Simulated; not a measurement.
A run of the program is set up as follows.

input.yaml

```yaml
crystal:
  lattice:
    - [-0.01742837, 1.81563267, 1.81065737]
    - [1.83100899, -0.01704057, 1.81026957]
    - [1.85589832, 1.84013421, -0.04192991]
  atoms:
    - { symbol: Cr, position: [0.0, 0.0, 0.0], spin: 4.5 }
hamiltonian:
  xc: pbe
  pseudopotentials: { kind: paw }
magnetization:
  spin_polarized: true
  initial_magnetization: 4.5
  spin_locking: { lock_magnetization: hard }
kpoints:
  mp_grid: { grid: [10, 10, 10] }
scf:
  occupations: { method: fermi_dirac, width: 0.05 }
  lower_state_search: "off"
output:
  forces: true
  stress: true
  eigenvalues: true
  write_density: true
  write_potential: true
  elf: true
  volumetric_format: npy
```

Potentials or basis: built-in PAW.

Run with:

```bash
$ dft run input.yaml --threads 2 --pin off --max-ram 5632MiB --backend cpu --events-out ev --progress --plain --runs-dir out
```

Estimate the pressure.

89.3 GPa.

Stress tensor (GPa, compression positive):
```
88.58 -0.74  3.71
-0.74 89.42  3.86
 3.71  3.86 89.84
```

Caveat: the pressure on the cell as given is tens of GPa; the total moment is fixed, so each spin has its own Fermi level; the thresholds are loose for stress.

Time and hardware: the PBE single point behind this took 6.8 s of wall time on 2 threads of Arm Neoverse V2, with a peak memory of 0.41 GiB. The host was shared, and the program was a development build.
